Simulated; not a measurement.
**CaF₂: moving Ca off its site**

CaF₂, P4/mmm, a = 3.620 Å, c = 2.920 Å. This isn't the usual stable structure of the compound. The program: LDA, PAW, 420 eV, Γ-centred 6×6×6 mesh on 12 atoms, Gaussian smearing 0.05 eV; no spin polarisation.

```
CELL_PARAMETERS angstrom
0.00000 0.00000 5.83980
-3.61978 -3.61978 2.91990
3.61978 -3.61978 2.91990
ATOMIC_POSITIONS crystal
Ca 0.25000 0.50000 0.50000
Ca 0.75000 0.50000 0.50000
Ca 0.25000 0.00000 0.00000
Ca 0.75000 0.00000 0.00000
F 0.25000 0.75000 0.75000
F 0.75000 0.75000 0.75000
F 0.25000 0.25000 0.25000
F 0.75000 0.25000 0.25000
F 0.50000 0.75000 0.25000
F 0.00000 0.75000 0.25000
F 0.50000 0.25000 0.75000
F 0.00000 0.25000 0.75000
```

Atom 1 (Ca) moves by x along the unit vector (0.000, -0.778, 0.628), with its periodic images; all else is held. y is the free energy of the cell over the start, F the force along the path summed over the moved atoms.

| x (Å) | y (meV) | F (eV/Å) |
| --- | --- | --- |
| -0.100 | ? | ? |
| -0.060 | 15.02 | 0.50 |
| -0.020 | 1.66 | 0.17 |
| 0.000 | 0.00 | 0.00 |
| 0.040 | 6.66 | -0.33 |
| 0.080 | 26.81 | -0.68 |

Q: Fit y = c2 x² + c3 x³ + c4 x⁴ to the energies of the other rows, give the force constant, and predict energy and force of the missing row.

A: Least squares on the rows shown. y = 4153.0 x² + 10.238 x³ + 5514.8 x⁴. The force constant is 2 c2 = 8.31 eV/Å² (for all images moving together, not for a lone atom). The force −dy/dx at the missing row is 0.85 eV/Å (computed 0.85). At x = -0.100 the fit asked for gives 42.07 meV. The run gave 42.10 meV, so the fit is 0.03 meV too low, a small miss on the scale of the series. The form still works here, 29 % of the fitted range beyond its end.

Cost: 6 runs of about 8.2 core-minutes in all, on AMD EPYC (Zen 3) (shared hosts).